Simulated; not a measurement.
This run on TaSe2 needs a look.

input.yaml

```yaml
crystal:
  lattice:
    - [1.7185, 0.9921764376, 6.4033333333]
    - [-1.7185, 0.9921764376, 6.4033333333]
    - [0.0, -1.9843528752, 6.4033333333]
  atoms:
    - { symbol: Ta, position: [0.0, 0.0, 0.0], spin: 2.0, spin_axis: [-0.910836, -0.249807, 0.328593] }
    - { symbol: Se, position: [0.75, 0.75, 0.75] }
    - { symbol: Se, position: [0.25, 0.25, 0.25] }
kpoints:
  mp_grid: { grid: [7, 7, 7] }
scf:
  occupations: { method: fermi_dirac, width: 0.05 }
  max_iter: 100
hamiltonian:
  xc: { exchange: rpbe, correlation: lyp }
  pseudopotentials: { kind: all_electron, lapw: { basis_error: 0.002 } }
output:
  eigenvalues: true
  optics:
    e_range: [0, 20]
    de: 0.1
    sigma: 0.15
    nscf_kmesh: { grid: [7, 7, 7] }
```

Potentials or basis: all-electron LAPW, scalar-relativistic.

Run with:

```sh
$ dft run input.yaml --threads 2 --pin off --max-ram 6144MiB --backend cpu --events-out ev --progress --plain --runs-dir out
```

Output:

```text
Error: 2 input errors — fix all and re-run
  1. inconsistent input (magnetization.spin_polarized): false but per-atom `spin:`, `per_species`, `initial_magnetization`, `magnetic_field`, or `spin_locking` is set
```

Task: What happened, and what is wrong with the input?

Result: The input was rejected before any iteration. The input holds a flaw that was put in on purpose: a moment without spin polarisation (magnetization = left out; crystal.atoms[0].spin = 2).

Cost: the run behind this (3 atoms in its input) lasted 0.04 s of wall time on 2 threads of Arm Neoverse N1. The host was shared, and the program was a development build.
